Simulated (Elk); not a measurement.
## EuS under changes of volume

One of the cells (26.952 Å³/atom); the others are scaled copies at fixed shape and fractional positions:

```
Eu S
1.0
     0.00000    2.99823    2.99823
     2.99823    0.00000    2.99823
     2.99823    2.99823    0.00000
Eu S
1 1
Direct
  0.00000 0.00000 0.00000
  0.50000 0.50000 0.50000
```

| Property | Result |
| --- | --- |
| Program | Elk 11.2.3 (patched build) |
| Functional | PBEsol |
| Potentials or basis | APW+lo converged |
| rgkmax | 10 |
| k mesh | 8 × 8 × 8 |
| Occupations | fermi-dirac, width 0.05 eV |
| Spin | collinear spin, ferromagnetic start |
| Seed fields in the spheres | [7.0, 0.0] a.u. |

```tsv
volume (Å³/atom)	energy over the lowest point (meV/atom)	moment (μB per cell)
24.838	0.00	6.98
25.367	11.71	6.98
25.895	26.31	6.99
26.952	?	?
27.481	84.30	7.00
28.009	107.48	7.00
```

Question: What does the run at 26.952 Å³/atom give?

Answer: Energy over the lowest point 62.92 meV/atom; moment 6.99 μB per cell.

Worked out: A Birch-Murnaghan fit of order 3 (a polynomial in V^(-2/3)) to the other rows has no minimum within the range. It gives 62.86 meV/atom at 26.952 Å³/atom, against the run's 62.92. A straight line through the other rows of the moment, of slope 0.00706 μB per Å³/atom, gives 6.99 μB, against the run's 6.99.

Energies are extrapolated to zero smearing.

Caveats: no other magnetic states were tried; a cell with one magnetic atom can't hold antiferromagnetic order, which such compounds often take; without U or exact exchange the f levels are misplaced, which can close gaps and shift moments and volumes.

Cost: 6 timed runs behind this (PBEsol equation of state; inputs of 2 atoms) took 72 to 83 s of wall time each (median 79 s), on 4 threads of Arm Neoverse V2. Launch command: `OMP_NUM_THREADS=4 elk`. The hosts were shared with other jobs, which can slow a run.
